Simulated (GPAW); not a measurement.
Set up this calculation in GPAW 26.7.0, as an ASE script.

| Quantity | Value |
| --- | --- |
| Task | single point |
| Functional | PBE |
| Potentials or basis | GPAW PAW data sets (gpaw-data 1.2.1) |
| Cutoff | 800 eV |
| Basis | pw |
| k mesh | 10 × 10 × 8 |
| Occupations | gaussian, width 0.05 eV |
| Spin | no spin polarisation |
| Maxiter | 150 |

The structure of NbB2 lies in POSCAR:

```
NbB2
1.0
    3.0860000000      0.0000000000      0.0000000000
   -1.5430000000      2.6725543961      0.0000000000
    0.0000000000      0.0000000000      3.3060000000
Nb B
1 2
Direct
    0.0000000000      0.0000000000      0.0000000000
    0.6666666667      0.3333333333      0.5000000000
    0.3333333333      0.6666666667      0.5000000000
```

One way to write it, as run:

run.py

```python
from ase.dft.bandgap import bandgap
from ase.io import read, write
from ase.units import GPa
from gpaw import GPAW, PW

atoms = read('POSCAR')

calc = GPAW(mode=PW(800),
            xc='PBE',
            kpts={'size': (10, 10, 8), 'gamma': True},
            occupations={'name': 'methfessel-paxton', 'order': 0, 'width': 0.05},
            nbands=21,
            convergence={'density': 1e-05, 'energy': 1e-05},
            maxiter=150,
            txt='gpaw.txt')
atoms.calc = calc
energy = atoms.get_potential_energy()
forces = atoms.get_forces()
stress = atoms.get_stress()
calc.write('gs.gpw')
write('result.traj', atoms)
print(f'Energy: {energy:.6f} eV')
print('Forces (eV/A):')
print(forces.round(4))
print('Stress (GPa):', (stress / GPa).round(3))
print('Fermi level:', round(calc.get_fermi_level(), 4), 'eV')
print(f'Gap: {bandgap(calc)[0]:.4f} eV, direct: {bandgap(calc, direct=True)[0]:.4f} eV')
```

Potentials or basis: GPAW PAW data sets (gpaw-data 1.2.1), pw.

Command:

```console
$ OMP_NUM_THREADS=1 python run.py
```

It gave:

- Pressure: 5.1 GPa
- Band gap on the k mesh: none (metal or under the smearing width)

Wall time 34 s on 1 thread of Arm Neoverse V2, with other jobs on the host, peak memory 0.19 GiB.
